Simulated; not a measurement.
# Li3BrO: properties at the relaxed cell

An exercise on one series of results from a longer session: the logs are not shown, and one member is left open.

Method: DFT PBE, scalar-relativistic, plane waves, PAW.

1 further run of the same task is left out (set aside as unsound or not needed).

## The system as given

The structure is cubic, space group Pm-3m (No. 221). The conventional cell has a = 3.987 Å, b = 3.987 Å, c = 3.987 Å, α = 90.00°, β = 90.00°, γ = 90.00°. Around Li (site symmetry 4/mmm) lie 2 O at 1.99 Å and 8 Li at 2.82 Å and 4 Br at 2.82 Å. Br (site symmetry m-3m) is surrounded by 12 Li at 2.82 Å. Around O (site symmetry m-3m) lie 6 Li at 1.99 Å.

Coordinates:

```cif
data_structure
_symmetry_space_group_name_H-M 'P 1'
_symmetry_Int_Tables_number 1
_cell_length_a 3.9872
_cell_length_b 3.9872
_cell_length_c 3.9872
_cell_angle_alpha 90.000
_cell_angle_beta 90.000
_cell_angle_gamma 90.000
_cell_volume 63.39
loop_
_atom_site_label
_atom_site_type_symbol
_atom_site_fract_x
_atom_site_fract_y
_atom_site_fract_z
_atom_site_occupancy
Li1 Li 0.50000 0.00000 0.00000 1
Li2 Li 0.00000 0.50000 0.00000 1
Li3 Li 0.00000 0.00000 0.50000 1
Br1 Br 0.50000 0.50000 0.50000 1
O1 O 0.00000 0.00000 0.00000 1
```

It is the result of an earlier relaxation at this level (volume 12.68 Å³/atom; gap on the mesh: 4.40 eV).

Set-up of the first run:

Input file input.yaml:

```yaml
crystal:
  lattice:
    - [3.9871549778, 0.0, 0.0]
    - [0.0, 3.9871549778, 0.0]
    - [0.0, 0.0, 3.9871549778]
  atoms:
    - { symbol: Li, position: [0.5, 0.0, 0.0] }
    - { symbol: Li, position: [0.0, 0.5, 0.0] }
    - { symbol: Li, position: [0.0, 0.0, 0.5] }
    - { symbol: Br, position: [0.5, 0.5, 0.5] }
    - { symbol: O, position: [0.0, 0.0, 0.0] }
basis:
  ecutwfc: 420
kpoints:
  mp_grid: { grid: [6, 6, 6] }
  band_path:
    path:
      - [[0.0, 0.0, 0.0], [0.0, 0.5, 0.0], [0.5, 0.5, 0.0], [0.0, 0.0, 0.0], [0.5, 0.5, 0.5], [0.0, 0.5, 0.0]]
      - [[0.5, 0.5, 0.5], [0.5, 0.5, 0.0]]
    npoints: 14
hamiltonian:
  xc: pbe
scf:
  occupations: { method: gaussian, width: 0.02 }
output:
  forces: true
  stress: true
  eigenvalues: true
  populations: true
  dos: { projected: true, de: 0.02, nscf_kmesh: { grid: [9, 9, 9] } }
  bader: true
```

Steps of the session up to this table: Bands, states and charges; Level of theory: r2SCAN; Band edges anywhere in the zone (r2SCAN); Levels beside the edges (r2SCAN); Level of theory: PBE with spin-orbit coupling; Band edges anywhere in the zone (PBE with spin-orbit coupling); Levels beside the edges (PBE with spin-orbit coupling); The same geometry with LDA.

One of the session's tables, all rows but one given; the rest of the session is left out.

```
                       level  gap (eV)  pressure (GPa)
                         PBE      4.40             0.0
                      r2SCAN      5.14            -1.3
PBE with spin-orbit coupling      4.37             0.0
                         LDA         ?               ?
```

Q: Estimate the row for LDA from the others.

As computed: gap (eV): 4.22; pressure (GPa): -4.5. In the column «gap (eV)» it is the lowest.

All at the geometry relaxed with the first.

Time and hardware: 9 of the runs behind this (inputs of 5 atoms) took 5.4 to 82 s of wall time each (median 28 s), on one thread of Intel Xeon at 2.5 GHz (Skylake/Cascade Lake), where recorded. Of these: PBE single point with spin-orbit coupling, 27 s; PBE cell relaxation, 28 s; LDA single point, 33 s; r2SCAN single point, 37 s; PBE single point, 82 s. Launch command of the longest: `dft run input.yaml --threads 1 --pin off --max-ram 2560MiB --backend cpu --events-out ev --progress --plain --runs-dir out`. Each time covers all that its run computed. Some hosts were shared with other jobs. The program was a development build.
